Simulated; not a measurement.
Runs of the program on ZrO2. It takes space group C2/m (No. 12, monoclinic). The conventional cell has a = 13.270 Å, b = 3.986 Å, c = 7.057 Å, α = 90.00°, β = 107.11°, γ = 90.00°. Zr (site symmetry m) has 5 O at 1.99 to 2.25 Å as nearest neighbours. Zr (site symmetry m) is surrounded by 5 O at 1.93 to 2.16 Å. O (site symmetry m) has 3 Zr at 2.03 to 2.25 Å as nearest neighbours. O (site symmetry m) has 3 Zr at 2.07 to 2.16 Å as nearest neighbours. O (site symmetry m) has 2 Zr at 1.93 to 1.99 Å as nearest neighbours. Around O (site symmetry m) lie 3 Zr at 2.10 to 2.29 Å. The cell comes from a database or a generator and needn't be the stable form of this composition.

| task | level | U | k mesh | cutoff (eV) | smearing | points for each segment of the path | hubbard projectors | double counting | gap on the mesh (eV) | pressure (GPa) | largest force (eV/Å) |
| --- | --- | --- | --- | --- | --- | --- | --- | --- | --- | --- | --- |
| band structure | BLYP | - | 5 × 5 × 3 | 420 | fermi-dirac 0.05 eV | 10 | - | - | 4.48 | 7.0 | 0.18 |
| single point | PBE | - | 7 × 7 × 4 | 420 | gaussian 0.011 eV | - | - | - | 4.43 | 2.5 | 0.09 |
| band structure | PBE | - | 5 × 5 × 3 | 420 | fermi-dirac 0.05 eV | 10 | - | - | 4.45 | 2.5 | 0.09 |
| single point | r2SCAN+U | Zr d U = 8 eV | 5 × 5 × 3 | 500 | fermi-dirac 0.05 eV | - | ortho-atomic (the default) | fll (the default) | 5.51 | 8.3 | (b) |
| band structure | r2SCAN | - | 7 × 7 × 4 | 500 | fermi-dirac 0.05 eV | 10 | - | - | 4.96 | -0.1 | 0.07 |
| single point | r2SCAN+U | Zr d U = 4 eV | 5 × 5 × 3 | 500 | fermi-dirac 0.05 eV | - | ortho-atomic (the default) | fll (the default) | 5.68 | 3.7 | (a) |
| single point | r2SCAN+U | Zr d U = 6 eV | 5 × 5 × 3 | 500 | fermi-dirac 0.05 eV | - | ortho-atomic (the default) | fll (the default) | 5.66 | 5.9 | 0.27 |
| single point | r2SCAN+U | Zr d U = 3 eV | 5 × 5 × 3 | 500 | fermi-dirac 0.05 eV | - | ortho-atomic (the default) | fll (the default) | 5.49 | 2.7 | 0.13 |

Alike in all rows: potentials or basis built-in PAW; no spin polarisation; cell as given.

**Question.** Fill in the values left out.

**Answer.** (a) 0.17; (b) 0.37.

Caveats: the PAW data sets come from PBE, with cores solved anew for the run's functional, which leaves a small shift of forces and pressure (some runs); odd divisions of the mesh miss points on the zone boundary, where band edges often lie, so the gap on the mesh can be too wide (some runs).

A k mesh can miss the band edges, and the runs leave out spin-orbit coupling on Zr.

Wall time of the runs with 12 atoms in the input: PBE single point, 10 s; PBE band structure, 14 s; BLYP band structure, 14 s; r2SCAN+U single point (4 runs), 14 to 17 s each; r2SCAN band structure, 53 s. They ran on 4 threads of Arm Neoverse V1 or Arm Neoverse V2. Launch command: `dft run input.yaml --threads 4 --pin off --max-ram 11264MiB --backend cpu --events-out ev --progress --plain --runs-dir out`. This isn't a like-for-like benchmark. The hosts were shared with other jobs. The program was a development build.
